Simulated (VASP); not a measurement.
NiH: electric field gradients with r2SCAN

Crystal: NiH.

```
Ni H
1.0
     0.00000    1.83867    1.83867
     1.83867    0.00000    1.83867
     1.83867    1.83867    0.00000
Ni H
1 1
Direct
  0.00000 0.00000 0.00000
  0.50000 0.50000 0.50000
```

The cell comes from a database or a generator and needn't be the stable form of this composition.

```yaml
Program: VASP 6.6.1
Task: electric field gradients
Functional: r2SCAN
Potentials_or_basis: VASP PAW PBE potentials, release 64 (Ni, H)
Cutoff: 520 eV
k_mesh: 15 × 15 × 15
Occupations: fermi-dirac, width 0.05 eV
Spin: no spin polarisation
Dipole_correction: no
Further_INCAR_settings: ALGO = Normal; EDIFF = 1e-08; NBANDS = 12
```

The pressure is 0.8 GPa and the band gap on the k mesh is none (metal or under the smearing width).

Levels at points of the mesh, in eV from the Fermi level:
| k point | band 4 | band 5 | band 6 | band 7 | band 8 | band 9 |
| --- | --- | --- | --- | --- | --- | --- |
| (0.00, 0.00, 0.00) | -2.14 | -1.22 | -1.22 | 15.80 | 22.18 | 22.34 |

Electric field gradients, principal values (V/Å²):
```
atom     Vxx     Vyy     Vzz
1 Ni  -0.001  -0.001   0.003
 2 H   0.000   0.000  -0.001
```

It took 54 s on 1 thread of Intel(R) Xeon(R) Platinum 8488C (Sapphire Rapids), with other jobs on the host, peak memory 0.14 GiB.

Caveat: the PAW data sets were made with another functional, which shifts forces and pressure a little. Spin polarisation is off, so any magnetic state and its effect on volume and gap are missing.
